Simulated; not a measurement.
# GaP (P6_3mc): a series of runs

One crystal, GaP, is run at these levels: BLYP, PBE; tasks: relaxation of cell and atoms, single point.

Everything below comes from runs of the program. Logs are shortened: lines on timing, memory, paths and dates and some standing lists are left out, and cuts for length are marked.

## Step 1: The structure

The structure is hexagonal, space group P6_3mc (No. 186). Conventional cell: a = 3.842 Å, b = 3.842 Å, c = 6.333 Å, α = 90.00°, β = 90.00°, γ = 120.00°. Ga (site symmetry 3m) is surrounded by 4 P at 2.36 to 2.37 Å. P (site symmetry 3m) is surrounded by 4 Ga at 2.36 to 2.37 Å.

Measurements of this composition are mostly on another form, of space group No. 216.

## Step 2: Relaxation of cell and atoms, BLYP

File input.yaml:

```yaml
crystal:
  lattice:
    - [3.8417188846, 0.0, 0.0]
    - [-1.9208594423, 3.3270261483, 0.0]
    - [0.0, 0.0, 6.33293273]
  atoms:
    - { symbol: Ga, position: [0.3333333333, 0.6666666667, 5.449e-05] }
    - { symbol: Ga, position: [0.6666666667, 0.3333333333, 0.50005449] }
    - { symbol: P, position: [0.3333333333, 0.6666666667, 0.37394551] }
    - { symbol: P, position: [0.6666666667, 0.3333333333, 0.87394551] }
hamiltonian:
  xc: blyp
  pseudopotentials: { kind: paw }
kpoints:
  mp_grid: { grid: [8, 8, 4] }
scf:
  occupations: { method: fermi_dirac, width: 0.05 }
output:
  forces: true
  stress: true
  eigenvalues: true
relax:
  f_tol: 0.01
  max_steps: 40
  cell: { stress_tol: 0.05 }
```

Potentials or basis: built-in PAW.

Launch:

```
dft run input.yaml --threads 2 --pin off --max-ram 5632MiB --backend cpu --events-out ev --progress --plain --runs-dir out
```

Standard output:

```text
Warning: RAYON_NUM_THREADS=2 ignored (pool sized by the plan → 2); use --threads N
Engine: dft, x86_64-unknown-linux-gnu
Pseudopotentials: kind: paw
Pseudopotential: Ga, paw, valence charge 13, recommended cutoff 420 eV (normal), Ga.paw
Pseudopotential: P, paw, valence charge 5, recommended cutoff 420 eV (normal), P.paw
Functional definition: BLYP
  parameter beta = 0.0042
  parameter a = 0.04918
  parameter b = 0.132
  parameter c = 0.2533
  parameter d = 0.349
  exchange = b88_x(beta = beta)
  correlation = lyp_c(a = a, b = b, c = c, d = d)
Crystal: 4 atoms, lattice volume = 80.944 Å³
Basis set: ecut = 420 eV, 1581 PW (Γ), exchange–correlation on 54×54×90 points (8 copies of the dense FFT grid, shifted against one another)
Bands: 22, of which v1, the nominal top of the filled ones, is band 18 counted from 1 (17 counted from 0)
Symmetry: 12 space group operations
Space group: P63mc (ITA 186), of the structure as read, at distance tolerance 4.3e-5 Å
k-points: 30 of 256 (time reversal used)
Non-local potential: Ga, projectors of the file, l = 0: 2, l = 1: 2, l = 2: 3, l = 3: 1
Non-local potential: P, projectors of the file, l = 0: 2, l = 1: 2, l = 2: 2
PAW form: soft (Blöchl's): semilocal exchange-correlation on the pseudo side does not see the compensation charge
PAW frozen core: Ga, regenerated for the run's functional, and the local potential with it (the file was generated under x = pbe(κ = 0.804, μ = 0.2195149727645171), c = pbe(β = 0.06672455060314922))
PAW frozen core: P, regenerated for the run's functional, and the local potential with it (the file was generated under x = pbe(κ = 0.804, μ = 0.2195149727645171), c = pbe(β = 0.06672455060314922))
PAW one-centre angular grid: Ga, 590 points (default); XC on 64 Gauss nodes
PAW one-centre angular grid: P, 110 points (default); XC on 64 Gauss nodes
Initial density: superposition of atomic densities (neutral atoms: chi_scale 0, normalization atom), corrected by the library's trained network
Initial wavefunctions: pseudopotential atomic-orbital guess
Functional: x = b88, c = lyp
SCF iter   1: F=—  HF=-9106.826217 eV  |F-HF|=—  |Δ(HF+E_count)|=         —  Δρ=5.64e-3  dr2=3.16e-2  ethr=1.77e-3  ⟨swp⟩=6.1  Hψ=3307  notcnv=0
preconditioner: auto → Resta (q_TF=auto, 2.384 Å⁻¹)  ε∞=4.1  [insulator: Δε(μ)=1.424 eV  Ē_g=14.061 eV  σ=0.050 eV  W_gap=1.00  n_scr=22 (ndim 8)  ℏωp=24.8 eV  f_vac=0.022  D(μ)=0.00/eV (n_scr^D=0)  ε∞_Penn≈4.1]
SCF iter   2: F=—  HF=-9106.813301 eV  |F-HF|=—  |Δ(HF+E_count)|=   1.29e-2  Δρ=3.15e-3  dr2=8.67e-3  ethr=8.79e-5  ⟨swp⟩=2.0  Hψ=1080  notcnv=0
SCF iter   3: F=—  HF=-9106.810264 eV  |F-HF|=—  |Δ(HF+E_count)|=   3.04e-3  Δρ=8.36e-4  dr2=6.15e-4  ethr=2.41e-5  ⟨swp⟩=3.0  Hψ=1232  notcnv=0
SCF iter   4: F=—  HF=-9106.809888 eV  |F-HF|=—  |Δ(HF+E_count)|=   3.75e-4  Δρ=2.91e-4  dr2=6.57e-5  ethr=1.71e-6  ⟨swp⟩=2.0  Hψ=1200  notcnv=0
SCF iter   5: F=—  HF=-9106.809849 eV  |F-HF|=—  |Δ(HF+E_count)|=   3.95e-5  Δρ=1.01e-4  dr2=8.46e-6  ethr=1.82e-7  ⟨swp⟩=2.0  Hψ=1200  notcnv=0
SCF iter   6: F=—  HF=-9106.809854 eV  |F-HF|=—  |Δ(HF+E_count)|=   5.41e-6  Δρ=2.37e-5  dr2=3.94e-7  ethr=2.35e-8  ⟨swp⟩=3.0  Hψ=1213  notcnv=0
[... 54 lines left out ...]
basis re-selected at this cell: Δ(F+E_penalty+E_count) = -1.900e-3 eV, ΔP = +0.018 GPa vs the last step (what re-selecting the basis moved, of the pressure what is left beyond the Pulay correction that the steps carried, after the strain that the cell walked since its last selection, with what the two solves' SCF thresholds leave and, on support functions, any second-order correction that the steps lacked; it is no measure of the basis error at this ecutwfc). This SCF's stress stands 3.50e-2 GPa from its target on what of the cell is left free (relax.cell.stress_tol is 5.00e-2 GPa) and its largest allowed force component is 6.56e-4 eV/Å (relax.f_tol is 1.00e-2 eV/Å): within both
SCF converged after 7 iterations
Free energy (F): -9106.933924 eV
Harris-Foulkes:  -9106.933924 eV  (|F-HF|=2.00e-11)
Internal energy: -9106.933923 eV  (E = F + TS)
E sigma→0 (E₀):  -9106.933924 eV
Entropy (-TS):   -0.000000 eV (-0.000 meV/atom)
Fermi energy:    7.132862 eV
--- Per-component energies (eV) ---
  E_band       = -133.241442
  E_kinetic    = 370.598916
  E_local      = -4511.289976  (includes V_loc(G=0)·N_el)
  E_nonlocal   = 911.074675
  E_hartree    = 2081.930801
  E_xc         = -255.611731
  E_vxc        = -228.873887  (∫ρ·V_xc dr)
  E_paw        = -5150.315954  (= ΣΔE_a)
  E_vpaw       = -838.612493  (= ΣTr[D̂ρ^β])
  E_aug_tail   = -0.000246  (compensation charges beyond the density's cutoff)
  E_ewald      = -2553.385502
  E_core_change = 0.065094  (= ΣΔE_core)
  E_smearing   = -0.000000  (= −TS)
  E_closure    = 0.000000  (closes the sum)
  Σ components = -9106.933924   (vs F -9106.933924, Δ=0.00e0)
--- Forces (eV/Å), atoms counted from 1 ---
  atom   1  Ga    -0.00000000    -0.00000000     0.00065708
  atom   2  Ga     0.00000000     0.00000000     0.00065708
  atom   3  P     -0.00000000    -0.00000000    -0.00065459
  atom   4  P      0.00000000     0.00000000    -0.00065459
  max |Σ_I F_I| component: 4.98e-6 eV/Å
--- Stress (GPa, compression-positive) ---
        0.035033       0.000000      -0.000000
        0.000000       0.035033       0.000000
       -0.000000       0.000000      -0.023209
  P = ⅓ Tr σ = 0.0156 GPa (0.156 kbar)
--- Band table (eV; the first three rows and the last of 30) ---
  k-point 0: bands = ["-8.0901", "-8.0338", "-8.0304", "-8.0304", "-8.0193", "-8.0193", "-7.9639", "-7.9639", "-7.9493", "-7.9493", "-5.4083", "-3.6402", "0.3274", "5.4979", "5.4979", "6.4382", "6.5908", "6.5908", "7.6383", "7.7574", "10.3181", "10.3181"]
  k-point 1: bands = ["-8.0820", "-8.0422", "-8.0291", "-8.0291", "-8.0213", "-8.0213", "-7.9615", "-7.9615", "-7.9512", "-7.9512", "-5.2307", "-4.0413", "1.0689", "4.7890", "5.6287", "5.6287", "6.3911", "6.3911", "7.9444", "8.6961", "10.5247", "10.5247"]
  k-point 2: bands = ["-8.0623", "-8.0623", "-8.0255", "-8.0255", "-8.0255", "-8.0255", "-7.9560", "-7.9560", "-7.9560", "-7.9560", "-4.7281", "-4.7281", "2.7476", "2.7476", "5.9774", "5.9774", "5.9774", "5.9774", "8.4468", "8.4468", "11.0546", "11.0546"]
  k-point 29: bands = ["-8.1014", "-8.1014", "-8.0045", "-8.0045", "-8.0015", "-8.0015", "-7.9612", "-7.9612", "-7.9548", "-7.9548", "-3.0476", "-3.0476", "0.2803", "0.2803", "3.2819", "3.2819", "5.0077", "5.0077", "8.9796", "8.9796", "11.5602", "11.5602"]
--- Relaxed structure (4 steps of the walk, 4 accepted, 1 SCFs on fresh bases) ---
  F+E_penalty+E_count = -9106.93392390 eV   max|allowed force component| = 6.558e-4 eV/Å   (the final SCF, on the basis selected at the relaxed cell)
  cell:  # Å, volume = 87.7395 Å³
    - [3.945800185826447, 0.0, -1.3113252554095098e-33]
    - [-1.9729000929132234, 3.417163199183062, 2.2356848660473675e-33]
    - [-1.691742995702025e-33, 0.0, 6.507204532328424]
  atoms:
    - { symbol: Ga, position: [0.3333333333333333, 0.6666666666666666, -6.648812277751583e-5] }
    - { symbol: Ga, position: [0.6666666666666666, 0.3333333333333333, 0.4999335118772224] }
    - { symbol: P, position: [0.3333333333333333, 0.6666666666666666, 0.37406648812277743] }
    - { symbol: P, position: [0.6666666666666666, 0.3333333333333333, 0.8740664881227774] }
```

Wall time 15 s (2 threads of Intel Xeon at 2.70GHz, shared host); peak memory 0.4 GiB.

Results:

```
Free energy                            : -9106.9339 eV
Relaxed volume                         : 21.93 Å³/atom
Relaxed cell                           : a = 3.946 Å, b = 3.946 Å, c = 6.507 Å, α = 90.00°, β = 90.00°, γ = 120.00°
Space group after relaxing (to 0.05 Å) : P6_3mc (No. 186)
Energy gained by relaxing              : 31.0 meV/atom
Ionic steps                            : 5
Pressure after relaxing                : 0.0 GPa
Band gap on the k mesh                 : 1.05 eV, direct
```

Step by step:
| step | energy change (eV) | largest force (eV/Å) | volume (Å³) |
| --- | --- | --- | --- |
| 1 | 0.0000 | 0.0099 | 80.94 |
| 2 | -0.1093 | 0.0035 | 85.39 |
| 3 | -0.1220 | 0.0058 | 87.43 |
| 4 | -0.1222 | 0.0007 | 87.74 |
| 5 | -0.1241 | 0.0007 | 87.74 |

Final structure:
```yaml
crystal:
  lattice:
    - [3.94580, 0.00000, 0.00000]
    - [-1.97290, 3.41716, 0.00000]
    - [0.00000, 0.00000, 6.50720]
  atoms:
    - { symbol: Ga, position: [0.33333, 0.66667, 0.99993] }
    - { symbol: Ga, position: [0.66667, 0.33333, 0.49993] }
    - { symbol: P, position: [0.33333, 0.66667, 0.37407] }
    - { symbol: P, position: [0.66667, 0.33333, 0.87407] }
```

Levels at points of the mesh, in eV from the valence-band top:
| k point | band 15 | band 16 | band 17 | band 18 | band 19 | band 20 | band 21 | band 22 |
| --- | --- | --- | --- | --- | --- | --- | --- | --- |
| (0.00, 0.00, 0.00) | -1.09 | -0.15 | 0.00 | 0.00 | 1.05 | 1.17 | 3.73 | 3.73 |
| (0.00, 0.00, -0.50) | -0.61 | -0.61 | -0.61 | -0.61 | 1.86 | 1.86 | 4.46 | 4.46 |
| (0.00, -0.50, 0.00) | -3.72 | -2.43 | -2.12 | -1.07 | 1.71 | 2.62 | 3.92 | 4.73 |
| (0.00, -0.50, -0.50) | -1.95 | -1.95 | -1.86 | -1.86 | 1.67 | 1.67 | 3.26 | 3.26 |

Caveat: the plane-wave basis is chosen anew once the cell has moved, so the energies of steps on either side of that aren't comparable; the PAW data sets come from PBE, with cores solved anew for the run's functional, which leaves a small shift of forces and pressure. A k mesh can miss the band edges.

## Step 3: Single point, PBE

input.yaml, as its differences from that of step 2:

```diff
@@ -11,3 +11,3 @@
 hamiltonian:
-  xc: blyp
+  xc: pbe
   pseudopotentials: { kind: paw }
@@ -16,3 +16,3 @@
 scf:
-  occupations: { method: fermi_dirac, width: 0.05 }
+  occupations: { method: gaussian, width: 0.012 }
 output:
@@ -21,5 +21,5 @@
   eigenvalues: true
-relax:
-  f_tol: 0.01
-  max_steps: 40
-  cell: { stress_tol: 0.05 }
+  write_density: true
+  write_potential: true
+  elf: true
+  volumetric_format: npy
```

Potentials or basis: built-in PAW.

Launch:

```
dft run input.yaml --threads 2 --pin off --max-ram 5632MiB --backend cpu --events-out ev --progress --plain --runs-dir out
```

Wall time 3.4 s (2 threads of Intel Xeon at 2.70GHz, shared host); peak memory 0.37 GiB.

Results (log left out):

| Property | Result |
| --- | --- |
| Free energy | -9079.0611 eV |
| Pressure | 2.5 GPa |
| Largest force | 0.003 eV/Å |
| Band gap on the k mesh | 1.37 eV, direct |

Forces in eV/Å, atoms in the order of the input:
```
Ga   0.000  0.000  0.003
Ga   0.000  0.000  0.003
P    0.000  0.000 -0.003
P    0.000  0.000 -0.003
```

Levels at points of the mesh, in eV from the valence-band top:
```
             k point  band 15  band 16  band 17  band 18  band 19  band 20  band 21  band 22
  (0.00, 0.00, 0.00)    -1.24    -0.18     0.00     0.00     1.37     1.84     3.65     3.65
 (0.00, 0.00, -0.50)    -0.70    -0.70    -0.70    -0.70     2.14     2.14     4.41     4.41
 (0.00, -0.50, 0.00)    -4.20    -2.75    -2.47    -1.21     1.53     2.87     3.80     4.63
(0.00, -0.50, -0.50)    -2.18    -2.18    -2.11    -2.11     1.69     1.69     3.04     3.04
```

A k mesh can miss the band edges. Expect the measured gap to be larger: semilocal functionals such as PBE lack the derivative discontinuity.
